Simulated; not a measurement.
Structures of MnIr: which is lowest?

Plane-wave DFT with scalar-relativistic PAW potentials, cutoff 500 eV, Γ-centred meshes chosen by cell and gap, Gaussian smearing with energies taken to zero width. Every cell was relaxed (cell and atoms) in a run of its own, within the symmetry of its start. Functional: r2SCAN.

Relaxed structures (starts from databases or built by putting these elements on another compound's sites):
A. Pm-3m, 2 atoms in the computed cell, a = 3.029 Å; sites (symmetry × multiplicity) Mn m-3m × 1, Ir m-3m × 1; start: database
B. R-3m, 2 atoms in the computed cell, a = 2.772 Å, c = 12.595 Å; sites (symmetry × multiplicity) Mn -3m × 3, Ir -3m × 3; start: database

Q: Rank them by energy. Could pressure change the order?

A:
```csv
structure,group,E − E(lowest) (meV/atom),V (Å³/atom),gap on mesh (eV)
A,Pm-3m,0.0,13.90,0.00
B,R-3m,179,13.97,0.00
```

A is lowest, 179 meV/atom under B. The lowest is also the densest of these, so pressure wouldn't bring one of the others in at first order. Other structures may lie lower than all of these, and vibrations aren't counted.

The state reached may not be the lowest one. Spin-orbit coupling is left out, which matters for the bands of heavy elements. Only parallel moments were tried here. Magnetic cells started from one order each; another order can shift an energy by tens of meV per atom.